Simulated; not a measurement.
How much do the gradients of Sr3SnO depend on the method?

Cell: an entry of the Crystallography Open Database (COD), whose atoms a relaxation with PBE at fixed cell left in place.

```
Sr Sn O
1.0
     5.12000    0.00000    0.00000
     0.00000    5.12000    0.00000
     0.00000    0.00000    5.12000
Sr Sn O
3 1 1
Direct
  0.00000 0.50000 0.50000
  0.50000 0.00000 0.50000
  0.50000 0.50000 0.00000
  0.00000 0.00000 0.00000
  0.50000 0.50000 0.50000
```

Atom numbers follow the list; atoms alike are taken as one site, whose name carries the number of the first.

First run. Level of theory: DFT, PBE, plane waves and PAW, scalar-relativistic, 420 eV cutoff, Γ-centred 9×9×9 k-points, Fermi–Dirac smearing 0.05 eV.

```json
{"site": "Sr", "atom": "1", "V_zz (10²¹ V/m²)": "-6.82", "η": "0.00"}
```

Second run. The same atoms and settings, except that the functional is LDA.

Task: Given the first result, estimate the second.

Result: 

| site | atom | V_zz | η | change of V_zz |
| --- | --- | --- | --- | --- |
| Sr | 1 | -6.77 | 0.00 | +0.05 |

The largest change of V_zz is on Sr, from -6.82 to -6.77. In per cent, |V_zz| changes by -1 on Sr (all sites that start above 2). Sites without a gradient aren't listed.

The run finds no gap above 0.1 eV (a metal, or nearly one), so the gradients can move by 10 % or more with the k-mesh. Without spin–orbit coupling (the program notes it for Sr) the gradients can shift by some per cent, and by up to a factor of two, as the program warns.

Of two timed runs behind this (inputs of 5 atoms), the shorter took 2.1 s of wall time and the longer 2.5 s, on 4 threads of Intel Xeon 6975P-C (Granite Rapids). Launch command: `dft run input.yaml --threads 4 --pin off --max-ram 10240MiB --backend cpu --events-out ev --progress --plain --runs-dir out`. The hosts were shared, so the times are rough. The program was a development build.
